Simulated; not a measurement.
## ²³Na fingerprints of the forms of Na2TiF6

Method: Kohn–Sham DFT, r2SCAN, plane waves and PAW, scalar-relativistic, 500 eV cutoff. Q(²³Na) = 104.0 mb, I = 3/2. The cells come from the Materials Project (computed, not necessarily observed phases), with the atoms as given. Forces reach 0.2 eV/Å in them. Spin–orbit coupling is left out.

**Question.** Rank the structures by their largest ²³Na |C_Q|, smallest first.
A.
Na2TiF6
Space group P-3m1 (No. 164); a = 9.4269, c = 4.5479 Å, γ = 120.00°.

| site | Wyckoff | site symmetry | x | y | z |
| --- | --- | --- | --- | --- | --- |
| Na | 6g | .2. | 0.3423 | 0.3423 | 0.0000 |
| Ti7 | 2d | 3m. | 0.6667 | 0.3333 | 0.4970 |
| Ti9 | 1a | -3m. | 0.0000 | 0.0000 | 0.0000 |
| F10 | 6i | .m. | 0.5716 | 0.4284 | 0.7325 |
| F16 | 6i | .m. | 0.7614 | 0.2386 | 0.2628 |
| F19 | 6i | .m. | 0.0971 | 0.9029 | 0.2215 |
B.
Na2TiF6
Space group P321 (No. 150); a = 9.1337, c = 5.0310 Å, γ = 120.00°.

```
site  Wyckoff  site symmetry       x       y       z
 Na1       3e            .2.  0.6283  0.0000  0.0000
 Na3       3f            .2.  0.2924  0.0000  0.5000
 Ti7       2d            3..  0.6667  0.3333  0.5032
 Ti9       1a            32.  0.0000  0.0000  0.0000
 F10       6g              1  0.4718  0.2483  0.2907
 F11       6g              1  0.1945  0.1110  0.7872
 F12       6g              1  0.4521  0.5917  0.2840
```

**Answer.** A (0.782 MHz), B (1.05 MHz).

Of two timed runs behind this (inputs of 27 atoms), the shorter needed 48 s of wall time and the longer 3 min, on one thread of AMD EPYC 9R45 (Zen 5) or Arm Neoverse V1. Launch command: `dft run input.yaml --threads 1 --pin off --max-ram 2560MiB --backend cpu --events-out ev --progress --plain --runs-dir out`. The hosts were shared, so the times are rough. The program was a development build.
